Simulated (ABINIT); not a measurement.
# AlIr (P1) in ABINIT: convergence with boxcutmin

Aim: find how far boxcutmin must go before the results for AlIr settle, at RPBE. This setting moves, with any that are tied to it; all else stays.

Everything below comes from runs of ABINIT 10.8.3 (patched build). Logs are shortened: lines on timing, memory, paths and dates and some standing lists are left out, and cuts for length are marked. The log counts tension as positive stress, the text compression.

**1. The cell of the first run**

The typed cell holds 2 atoms: a = 2.995 Å, b = 2.995 Å, c = 2.995 Å, α = 90.00°, β = 90.00°, γ = 90.00°.

The cell comes from a database or a generator and needn't be the stable form of this composition.

The cell isn't the ideal one: atoms moved at random, drawn with an rms of 0.05 Å.

**2. With boxcutmin 1.3**

run.abi

```
# Pseudopotentials
pp_dirpath "./"
pseudos "Ir.GGA_PBE-JTH.xml, Al.GGA_PBE-JTH.xml"

# Structure
acell 3*1.0
rprim
     5.6588885317     0.0000000000     0.0000000000
     0.0000000000     5.6588885317     0.0000000000
     0.0000000000     0.0000000000     5.6588885317
ntypat 2
znucl 77 13
natom 2
typat 1 2
xred
     0.5131490000     0.5035390000     0.4860590000
     0.0136630000    -0.0003960000     0.0004510000
chkprim 0
chksymtnons 0
tolsym 1.0e-6

# Plane-wave basis
ecut 16.0
pawecutdg 32.0
pawxcdev 0

# k points
kptopt 1
ngkpt 9 9 9
nshiftk 1
shiftk 0.0 0.0 0.0

# Exchange and correlation
ixc 15

# Bands and occupations
nband 13
occopt 7
tsmear 0.00367493

# SCF cycle
nstep 100
tolvrs 1.0e-9
boxcutmin 1.3

# Output
iomode 3
prtwf 0
prtden 0
prteig 0
prtebands 0
```

Potentials or basis: JTH PAW PBE v2.0.

On the command line:

```sh
$ abinit run.abi > log 2>&1
```

run.abo:

```text
.Version 10.8.3 of ABINIT
 Symmetries : space group P1 (#  1); Bravais aP (primitive triclinic)
================================================================================
 Values of the parameters that define the memory need of the present run
     intxc =       0    ionmov =       0      iscf =      17    lmnmax =      18
     lnmax =       6     mgfft =      15  mpssoang =       3    mqgrid =    3001
     natom =       2  nloc_mem =       2    nspden =       1   nspinor =       1
    nsppol =       1      nsym =       1    n1xccc =       1    ntypat =       2
    occopt =       7   xclevel =       2
       mpw =         565          nfft =        3375          nkpt =         365
 PAW method is used; the additional fine FFT grid is defined by:
   mgfftf=        20    nfftf =      8000
================================================================================
================================================================================

--------------------------------------------------------------------------------
------------- Echo of variables that govern the present computation ------------
--------------------------------------------------------------------------------
 -outvars: echo values of preprocessed input variables --------
            acell      1.0000000000E+00  1.0000000000E+00  1.0000000000E+00 Bohr
              amu      1.92220000E+02  2.69815390E+01
        boxcutmin      1.30000000E+00
        bxctmindg      1.30000000E+00
          chkprim           0
      chksymtnons           0
             ecut      1.60000000E+01 Hartree
                       outvar_i_n : Printing only first  50 k-points.
              ixc          15
                       outvar_i_n : Printing only first  50 k-points.
         kptrlatt        9    0    0      0    9    0      0    0    9
          kptrlen      5.09299968E+01
            natom           2
            nband          13
            ngfft          15      15      15
          ngfftdg          20      20      20
             nkpt         365
            nstep         100
             nsym           1
           ntypat           2
                       prtocc : prtvol=0, do not print more k-points.
           occopt           7
        pawecutdg      3.20000000E+01 Hartree
         pawxcdev           0
           prtden           0
        prtebands           0
           prteig           0
            prtwf           0
            rprim      5.6588885317E+00  0.0000000000E+00  0.0000000000E+00
                       0.0000000000E+00  5.6588885317E+00  0.0000000000E+00
                       0.0000000000E+00  0.0000000000E+00  5.6588885317E+00
          spgroup           1
           tolsym      1.00000000E-06
           tolvrs      1.00000000E-09
           tsmear      3.67493000E-03 Hartree
            typat      1  2
           useylm           1
                       outvars : Printing only first  50 k-points.
           xangst      1.5366528257E+00  1.5078751536E+00  1.4555303349E+00
                       4.0914602888E-02 -1.1858437198E-03  1.3505442364E-03
            xcart      2.9038529912E+00  2.8494710724E+00  2.7505537008E+00
                       7.7317394009E-02 -2.2409198586E-03  2.5521587278E-03
             xred      5.1314900000E-01  5.0353900000E-01  4.8605900000E-01
                       1.3663000000E-02 -3.9600000000E-04  4.5100000000E-04
[... 143 lines left out ...]
 rms dE/dt=  2.1651E-02; max dE/dt=  3.7397E-02; dE/dt below (all hartree)
    1      -0.004247749268      0.010440061400     -0.034339300617
    2       0.001397732354     -0.010284795259      0.037397153776

 cartesian coordinates (angstrom) at end:
    1      1.53665282568837     1.50787515359924     1.45553033485647
    2      0.04091460288801    -0.00118584371980     0.00135054423644

 cartesian forces (hartree/bohr) at end:
    1      0.00049881541146    -0.00183117731895     0.00633838729911
    2     -0.00049881541146     0.00183117731895    -0.00633838729911
 frms,max,avg= 3.8199992E-03 6.3383873E-03   2.518E-04 -1.372E-05 -2.702E-04 h/b

 cartesian forces (eV/Angstrom) at end:
    1      0.02565011976356    -0.09416292372003     0.32593297960715
    2     -0.02565011976356     0.09416292372003    -0.32593297960715
 frms,max,avg= 1.9643225E-01 3.2593298E-01   1.295E-02 -7.054E-04 -1.389E-02 e/A
 length scales=  1.000000000000  1.000000000000  1.000000000000 bohr
              =  0.529177210544  0.529177210544  0.529177210544 angstroms
 Fermi (or HOMO) energy (hartree) =   0.51340   Average Vxc (hartree)=  -0.44201
 Eigenvalues (hartree) for nkpt= 365  k points:
 kpt#   1, nband= 13, wtk=  0.00137, kpt=  0.0000  0.0000  0.0000 (reduced coord)
  -1.30843   -1.30842   -1.30838    0.06451    0.30048    0.30055    0.44863    0.44878
   0.44880    0.67187    0.67191    0.67199    0.75506
      occupation numbers for kpt#   1
   2.00000    2.00000    2.00000    2.00000    2.00000    2.00000    2.00000    2.00000
   2.00000    0.00000    0.00000    0.00000    0.00000
 prteigrs : prtvol=0 or 1, do not print more k-points.

--- !EnergyTerms
iteration_state     : {dtset: 1, }
comment             : Components of total free energy in Hartree
kinetic             :  1.06679427244520E+01
hartree             :  1.44566301144395E+01
xc                  : -4.74124235534315E+00
Ewald energy        : -6.50357265828034E+01
psp_core            :  3.11946849771235E+00
local_psp           : -4.57625162903991E+01
PAW spherical_terms :  8.17646301910031E+00
internal            : -7.91189808728415E+01
'-kT*entropy'       : -8.09324428155120E-05
total_energy        : -7.91190618052843E+01
total_energy_eV     : -2.15293935020323E+03
...

--- !EnergyTermsDC
iteration_state     : {dtset: 1, }
comment             : '"Double-counting" decomposition of free energy'
band_energy         : -3.77588707517202E+00
Ewald energy        : -6.50357265828034E+01
psp_core            :  3.11946849771235E+00
xc_dc               : -1.35972373284029E+01
PAW spherical_terms :  1.70383294907198E-01
internal            : -7.91189991937588E+01
'-kT*entropy'       : -8.09324428155120E-05
total_energy_dc     : -7.91190801262016E+01
total_energy_dc_eV  : -2.15293984874079E+03
...

--- !EnergyTermsWithPAWCore
iteration_state     : {dtset: 1, }
comment             : 'Components of total free energy, including PAW core contributions'
Total energy        : -1.80713829402136E+04
Total energy DC     : -1.80713829585345E+04
Total energy (eV)   : -4.91747381185184E+05
Total energy DC (eV): -4.91747381683722E+05
...

 Cartesian components of stress tensor (hartree/bohr^3)
  sigma(1 1)= -2.70524399E-04  sigma(3 2)=  3.60309977E-06
  sigma(2 2)= -2.77847729E-04  sigma(3 1)=  5.71260466E-07
  sigma(3 3)= -2.66487531E-04  sigma(2 1)=  4.16331106E-08

-Cartesian components of stress tensor (GPa)         [Pressure=  7.9913E+00 GPa]
- sigma(1 1)= -7.95910261E+00  sigma(3 2)=  1.06006855E-01
- sigma(2 2)= -8.17456242E+00  sigma(3 1)=  1.68070632E-02
- sigma(3 3)= -7.84033385E+00  sigma(2 1)=  1.22488840E-03

== END DATASET(S) ==============================================================
================================================================================

 -outvars: echo values of variables after computation  --------
            acell      1.0000000000E+00  1.0000000000E+00  1.0000000000E+00 Bohr
           etotal     -7.9119080126E+01
            fcart      4.9881541146E-04 -1.8311773190E-03  6.3383872991E-03
                      -4.9881541146E-04  1.8311773190E-03 -6.3383872991E-03
            rprim      5.6588885317E+00  0.0000000000E+00  0.0000000000E+00
                       0.0000000000E+00  5.6588885317E+00  0.0000000000E+00
                       0.0000000000E+00  0.0000000000E+00  5.6588885317E+00
           strten     -2.7052439905E-04 -2.7784772918E-04 -2.6648753107E-04
                       3.6030997721E-06  5.7126046608E-07  4.1633110646E-08
           xangst      1.5366528257E+00  1.5078751536E+00  1.4555303349E+00
                       4.0914602888E-02 -1.1858437198E-03  1.3505442364E-03
             xred      5.1314900000E-01  5.0353900000E-01  4.8605900000E-01
                       1.3663000000E-02 -3.9600000000E-04  4.5100000000E-04
 Calculation completed.
```

Run time: 41 s. Hardware: 1 thread of Arm Neoverse V1, shared host; peak memory 0.17 GiB.

What came out:

| Property | Result |
| --- | --- |
| Free energy | -2152.9398 eV |
| Pressure | 8.0 GPa |
| Largest force | 0.340 eV/Å |
| Band gap on the k mesh | none (metal or under the smearing width) |
| Valence electrons inside the program's atomic spheres | Ir 13.68; Al 0.81 |

**3. With boxcutmin 1.5**

Edit run.abi of step 2 so:

```diff
@@ -43,3 +43,3 @@
 tolvrs 1.0e-9
-boxcutmin 1.3
+boxcutmin 1.5
```

Potentials or basis: JTH PAW PBE v2.0.

On the command line:

```sh
$ abinit run.abi > log 2>&1
```

It took 41 s on 1 thread of Arm Neoverse V1, shared host; peak memory 0.17 GiB.

The run converged. Its results:

```
Free energy                                           : -2152.9398 eV
Pressure                                              : 8.0 GPa
Largest force                                         : 0.359 eV/Å
Band gap on the k mesh                                : none (metal or under the smearing width)
Valence electrons inside the program's atomic spheres : Ir 13.69; Al 0.80
```

**4. With boxcutmin 1.7**

Edit run.abi of step 3 so:

```diff
@@ -43,3 +43,3 @@
 tolvrs 1.0e-9
-boxcutmin 1.5
+boxcutmin 1.7
```

On the command line:

```sh
$ abinit run.abi > log 2>&1
```

It took 49 s on 1 thread of Arm Neoverse V1, shared host; peak memory 0.18 GiB.

It converged, with:

- Free energy: -2152.9399 eV
- Pressure: 8.0 GPa
- Largest force: 0.349 eV/Å
- Band gap on the k mesh: none (metal or under the smearing width)
- Valence electrons inside the program's atomic spheres: Ir 13.69; Al 0.80

**5. With boxcutmin 1.85**

Edit run.abi of step 4 so:

```diff
@@ -43,3 +43,3 @@
 tolvrs 1.0e-9
-boxcutmin 1.7
+boxcutmin 1.85
```

On the command line:

```sh
$ abinit run.abi > log 2>&1
```

Wall time 53 s (1 thread of Arm Neoverse V1, shared host); peak memory 0.18 GiB.

Results (log left out):

- Free energy: -2152.9396 eV
- Pressure: 7.9 GPa
- Largest force: 0.354 eV/Å
- Band gap on the k mesh: none (metal or under the smearing width)
- Valence electrons inside the program's atomic spheres: Ir 13.68; Al 0.80

**6. With boxcutmin 2**

Edit run.abi of step 5 so:

```diff
@@ -43,3 +43,3 @@
 tolvrs 1.0e-9
-boxcutmin 1.85
+boxcutmin 2.0
```

Potentials or basis: JTH PAW PBE v2.0.

On the command line:

```sh
$ abinit run.abi > log 2>&1
```

It took 73 s on 1 thread of Arm Neoverse V1, shared host; peak memory 0.18 GiB.

It converged, with:

* Free energy: -2152.9396 eV
* Pressure: 7.9 GPa
* Largest force: 0.354 eV/Å
* Band gap on the k mesh: none (metal or under the smearing width)
* Valence electrons inside the program's atomic spheres: Ir 13.68; Al 0.80

**7. With boxcutmin 2.3**

Edit run.abi of step 6 so:

```diff
@@ -43,3 +43,3 @@
 tolvrs 1.0e-9
-boxcutmin 2.0
+boxcutmin 2.3
```

On the command line:

```sh
$ abinit run.abi > log 2>&1
```

Wall time 79 s (1 thread of Arm Neoverse V1, shared host); peak memory 0.19 GiB.

The run converged. Its results:

| Property | Result |
| --- | --- |
| Free energy | -2152.9397 eV |
| Pressure | 7.9 GPa |
| Largest force | 0.353 eV/Å |
| Band gap on the k mesh | none (metal or under the smearing width) |
| Valence electrons inside the program's atomic spheres | Ir 13.69; Al 0.80 |

**8. With boxcutmin 2.7**

Edit run.abi of step 7 so:

```diff
@@ -43,3 +43,3 @@
 tolvrs 1.0e-9
-boxcutmin 2.3
+boxcutmin 2.7
```

On the command line:

```sh
$ abinit run.abi > log 2>&1
```

It took 2 min on 1 thread of Arm Neoverse V1, shared host; peak memory 0.19 GiB.

It converged, with:

```
Free energy                                           : -2152.9396 eV
Pressure                                              : 7.9 GPa
Largest force                                         : 0.353 eV/Å
Band gap on the k mesh                                : none (metal or under the smearing width)
Valence electrons inside the program's atomic spheres : Ir 13.69; Al 0.80
```

**9. Summary**

| boxcutmin | energy less the tightest run, at zero smearing (meV/atom) | pressure (GPa) | largest force (eV/Å) | SCF cycles | CPU time (s) | peak memory (GiB) |
| --- | --- | --- | --- | --- | --- | --- |
| 1.3 | -0.12 | 7.99 | 0.340 | 10 | 41 | 0.17 |
| 1.5 | -0.07 | 7.95 | 0.359 | 10 | 41 | 0.17 |
| 1.7 | -0.14 | 7.95 | 0.349 | 10 | 49 | 0.18 |
| 1.85 | 0.02 | 7.91 | 0.354 | 10 | 53 | 0.18 |
| 2 | 0.02 | 7.91 | 0.354 | 10 | 73 | 0.18 |
| 2.3 | -0.07 | 7.93 | 0.353 | 11 | 79 | 0.19 |
| 2.7 | 0.00 | 7.94 | 0.353 | 11 | 120 | 0.19 |

Against the tightest run, the energy stays within 1 meV/atom from 1.3 on; the pressure stays within 0.1 GPa from 1.3 on; the largest force stays within 0.005 eV/Å from 1.7 on. The tightest run that finished is the yardstick and may itself not be fully converged.

Caveats: the PAW data sets were made with another functional, which shifts forces and pressure a little.
